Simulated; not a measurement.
# PdBr$_{2}$: energy from the work of forces and stress

```yaml
crystal:
  lattice:
    - [6.62590, -2.05741, 0.00000]
    - [6.62590, 2.05741, 0.00000]
    - [-1.29701, 0.00000, 6.47093]
  atoms:
    - { symbol: Pd, position: [0.50000, 0.50000, 0.50000] }
    - { symbol: Pd, position: [0.50000, 0.50000, 0.00000] }
    - { symbol: Br, position: [0.54006, 0.20245, 0.19893] }
    - { symbol: Br, position: [0.79755, 0.45994, 0.30107] }
    - { symbol: Br, position: [0.45994, 0.79755, 0.80107] }
    - { symbol: Br, position: [0.20245, 0.54006, 0.69893] }
```

These are results of DFT PBE, scalar-relativistic, plane waves, PAW, not measurements.

Plane waves to 420 eV, a k mesh through Γ of 8×8×4 on the computed 6-atom cell and Gaussian smearing (0.02 eV); no spin polarisation.

At the start the stress (GPa, compression positive, xx yy zz yz xz xy) is 1.09 1.16 1.42 0.00 -0.10 0.00 and the forces (eV/Å) are Pd1 (0.00, 0.00, 0.00); Pd2 (0.00, 0.00, 0.00); Br3 (-0.07, -0.04, 0.00); Br4 (0.07, -0.04, 0.00); Br5 (0.07, 0.04, 0.00); Br6 (-0.07, 0.04, 0.00). Each variant moves atoms by u and then strains the cell by ε, so an atom ends at (r + u)(1 + ε); shears are tensor components, each standing twice in ε. The starting volume is 176.43 Å³.

Variant 1: strain (xx yy zz yz xz xy, %) 0.84 -0.17 -1.15 0.00 0.29 0.00, moves (Å) Br3 (0.096, 0.016, -0.074); Br4 (-0.096, 0.016, 0.074); Br5 (-0.096, -0.016, 0.074); Br6 (0.096, -0.016, -0.074). There the stress is 9.30 2.27 5.16 0.00 -4.29 0.00 GPa and the forces (eV/Å) are Pd1 (0.00, 0.00, 0.00); Pd2 (0.00, 0.00, 0.00); Br3 (-1.35, -0.45, 0.57); Br4 (1.35, -0.45, -0.57); Br5 (1.35, 0.45, -0.57); Br6 (-1.35, 0.45, 0.57).

Variant 2: strain (xx yy zz yz xz xy, %) 2.76 1.63 -0.74 0.00 4.00 0.00, moves (Å) Pd1 (-0.077, 0.048, -0.087); Pd2 (-0.077, -0.048, -0.087); Br3 (-0.007, 0.047, 0.035); Br4 (0.084, 0.031, 0.052); Br5 (0.084, -0.031, 0.052); Br6 (-0.007, -0.047, 0.035). There the stress is -1.07 0.88 -0.03 0.00 -2.77 0.00 GPa and the forces (eV/Å) are Pd1 (1.21, 0.01, 0.75); Pd2 (1.21, -0.01, 0.75); Br3 (-0.35, -0.22, 0.04); Br4 (-0.86, 0.11, -0.79); Br5 (-0.86, -0.11, -0.79); Br6 (-0.35, 0.22, 0.04).

Variant 3: strain (xx yy zz yz xz xy, %) -1.17 10.53 5.13 0.00 -0.37 0.00, moves (Å) Pd1 (0.052, 0.015, -0.123); Pd2 (-0.052, 0.015, 0.123); Br3 (-0.178, 0.010, -0.049); Br4 (0.178, 0.010, 0.049); Br5 (0.075, -0.025, 0.094); Br6 (-0.075, -0.025, -0.094). There the stress is -5.71 -0.86 -6.34 0.00 -1.02 0.00 GPa and the forces (eV/Å) are Pd1 (-0.42, 0.10, 1.04); Pd2 (0.42, 0.10, -1.04); Br3 (1.12, 0.39, 0.43); Br4 (-1.12, 0.39, -0.43); Br5 (-1.10, -0.49, -0.43); Br6 (1.10, -0.49, 0.43).

Variant 4: strain (xx yy zz yz xz xy, %) 3.11 2.23 4.00 -2.00 1.34 -1.48, moves (Å) Pd1 (-0.008, -0.025, 0.009); Pd2 (-0.006, -0.007, -0.006); Br3 (0.023, 0.026, 0.010); Br4 (-0.022, -0.014, -0.023); Br5 (-0.006, -0.016, 0.005); Br6 (0.019, 0.036, 0.004). There the stress is -2.92 -0.09 -3.81 0.37 -1.01 0.34 GPa and the forces (eV/Å) are Pd1 (0.12, 0.12, 0.00); Pd2 (0.08, 0.08, -0.01); Br3 (0.37, 0.14, 0.17); Br4 (-0.68, 0.30, -0.36); Br5 (-0.55, -0.25, -0.24); Br6 (0.66, -0.39, 0.43).

**Question.** Estimate each change of free energy from forces and stresses by the trapezoid rule along the path (r + tu)(1 + tε), t from 0 to 1, and compare with the computed change.

**Answer.** The derivative of the energy along the path is −F·u(1 + tε) for the atoms and −V σ(1 + tε)⁻¹ : ε for the cell, with F, σ and V taken at t (σ positive in compression; 1 eV/Å³ = 160.2 GPa). Averaging t = 0 and t = 1 gives, in meV per atom:
```
variant work on atoms work on cell sum computed
      1           62.3           2.0  64.3      59.1
      2           47.4          19.1  66.5      76.8
      3           76.8          16.6  93.4     118.2
      4           -2.6          17.9  15.3      18.4
```

The rule is exact for a quadratic energy surface and overshoots a term ct³ by c/2, so the difference between the last two columns measures the net anharmonic part along the path (terms of opposite sign can cancel, and the finite basis adds a little): 9 to 21 % here. The largest difference belongs to a path far outside the harmonic range.

Each cell of PdBr2 holds chains, and where no dispersion correction was added their binding is poorly described.

Cost: 5 timed runs behind this (PBE single point; inputs of 6 atoms) took 18 to 55 s of wall time each (median 29 s), on one thread (processor not recorded). Launch command: `dft run input.yaml --threads 1 --pin off --max-ram 1331MiB --backend cpu --events-out ev --progress --plain --runs-dir out`. The program was a development build.
